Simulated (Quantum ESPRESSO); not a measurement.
## CuO (Tenorite) under changes of volume

One of the cells (10.163 Å³/atom); the others are scaled copies at fixed shape and fractional positions:

```
Cu O
1.0
     2.34465   -1.71340    0.00000
     2.34465    1.71340    0.00000
    -0.86055    0.00000    5.05944
Cu O
2 2
Direct
  0.49680 0.00320 0.50000
  0.00320 0.49680 0.00000
  0.40560 0.57140 0.75370
  0.57140 0.40560 0.25370
```

| Item | Value |
| --- | --- |
| Program | Quantum ESPRESSO 7.5 |
| Functional | LDA |
| Potentials or basis | GBRV 1.5 LDA |
| Cutoff | 762 eV |
| Density cutoff | 6095 eV |
| k mesh | 10 × 10 × 5 |
| Occupations | fermi-dirac, width 0.05 eV |
| Spin | no spin polarisation |

```tsv
volume (Å³/atom)	energy over the lowest point (meV/atom)	pressure (GPa)
9.553	1.89	3.3
9.756	0.00	-1.2
9.959	3.47	-5.2
10.163	11.72	-8.7
10.366	24.21	-11.9
10.569	40.46	-14.6
10.772	?	?
```

Question: What does the run at 10.772 Å³/atom give?

Answer: Energy over the lowest point 60.04 meV/atom; pressure -17.1 GPa.

Worked out: A Birch-Murnaghan fit of order 3 (a polynomial in V^(-2/3)) to the other rows has its minimum at 9.72 Å³/atom with B0 = V·E''(V) = 206 GPa and B' = 4.5 at fixed shape and positions, which overstates the stiffness. It gives 60.08 meV/atom at 10.772 Å³/atom, against the run's 60.04, and -dE/dV = -16.7 GPa, against -17.1.

Energies are extrapolated to zero smearing.

Caveats: the run has no spin polarisation.

Cost: 7 timed runs behind this (LDA single point; inputs of 4 atoms) needed 54 to 91 s of wall time each (median 81 s), on 2 MPI ranks of AMD EPYC 7R43 (Zen 3). Launch command: `OMP_NUM_THREADS=1 mpirun -n 2 pw.x -nk 2 -in pw.in > pw.out`. The hosts were shared with other jobs.
